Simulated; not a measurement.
## MgBr2 under changes of volume

One of the cells (26.232 Å³/atom); the others are scaled copies at fixed shape and fractional positions:

```
Br Mg
1.0
     3.81000    0.00000    0.00000
    -1.90500    3.29956    0.00000
     0.00000    0.00000    6.26000
Br Mg
2 1
Direct
  0.66667 0.33333 0.75000
  0.33333 0.66667 0.25000
  0.00000 0.00000 0.00000
```

* Program: an electronic-structure code
* Functional: PBEsol
* Potentials or basis: all-electron LAPW, scalar-relativistic
* Cutoff: 174 eV (chosen from the basis error)
* Basis error allowed: 0.002 eV/atom
* k mesh: 8 × 8 × 5
* Occupations: fermi-dirac, width 0.05 eV
* Spin: no spin polarisation

| volume (Å³/atom) | energy over the lowest point (meV/atom) | pressure (GPa) | gap on the mesh (eV) | largest force (eV/Å) |
| --- | --- | --- | --- | --- |
| 24.658 | 4.71 | 1.7 | 4.39 | 0.096 |
| 25.183 | 0.85 | 0.7 | 4.29 | 0.206 |
| 25.707 | 0.00 | -0.2 | 4.21 | 0.308 |
| 26.232 | 1.85 | -0.9 | 4.12 | 0.402 |
| 26.757 | 6.10 | -1.6 | 4.04 | 0.490 |
| 27.281 | 12.51 | -2.3 | 3.96 | 0.572 |
| 27.806 | ? | ? | ? | ? |

**Question.** What does the run at 27.806 Å³/atom give?

**Answer.** Energy over the lowest point 20.88 meV/atom; pressure -2.8 GPa; gap on the mesh 3.89 eV; largest force 0.648 eV/Å.

Worked out: A Birch-Murnaghan fit of order 3 (a polynomial in V^(-2/3)) to the other rows has its minimum at 25.60 Å³/atom with B0 = V·E''(V) = 41 GPa and B' = 4.4 at fixed shape and positions, which overstates the stiffness. It gives 20.86 meV/atom at 27.806 Å³/atom, against the run's 20.88, and -dE/dV = -2.8 GPa, against -2.8. A straight line through the other rows of the gap, of slope -4.23 eV per unit of ln V (its deformation potential), extrapolates to 3.88 eV, against the run's 3.89.

Energies are extrapolated to zero smearing.

Caveats: an odd mesh through Γ misses points on the zone boundary, where band edges often lie; the cell's inner coordinates are idealised or old, which leaves forces on the atoms; this functional lacks dispersion, which binds the layers, so the pressure and a relaxed spacing across them are unreliable. Spin-orbit coupling on Br is left out.

Time and hardware: 7 timed runs behind this (PBEsol single point; inputs of 3 atoms) took 7.4 to 7.7 s of wall time each (median 7.6 s), on 2 threads of Arm Neoverse V1. Launch command: `dft run input.yaml --threads 2 --pin off --max-ram 6144MiB --backend cpu --events-out ev --progress --plain --runs-dir out`. The hosts were shared, so the times are rough. The program was a development build.
